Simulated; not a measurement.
# Run times of several calculations on Ba₆Y₂Ti₄O₁₇

Cell: 58 atoms, space group P6_3/mmc, a = 6.002 Å, b = 6.002 Å, c = 30.020 Å, α = 90.00°, β = 90.00°, γ = 120.00°.

All runs are DFT with the program on 1 thread of Intel Xeon Gold 6455B (Sapphire Rapids) (x86_64; 16 cores open to the job, memory cap 3.0 GiB, no GPU), a shared host.

Q: Rank the runs by wall time, shortest first.
A. single point, PBE, 420 eV, 4×4×1 k-points, smearing 0.02 eV
B. single point, PBE, 550 eV, 4×4×1 k-points, smearing 0.02 eV
C. single point, r2SCAN, 500 eV, 4×4×1 k-points, smearing 0.02 eV

A: A (78 s, 2.2 GiB), B (2.1 min, 2.8 GiB), C (4.6 min, 3 GiB).
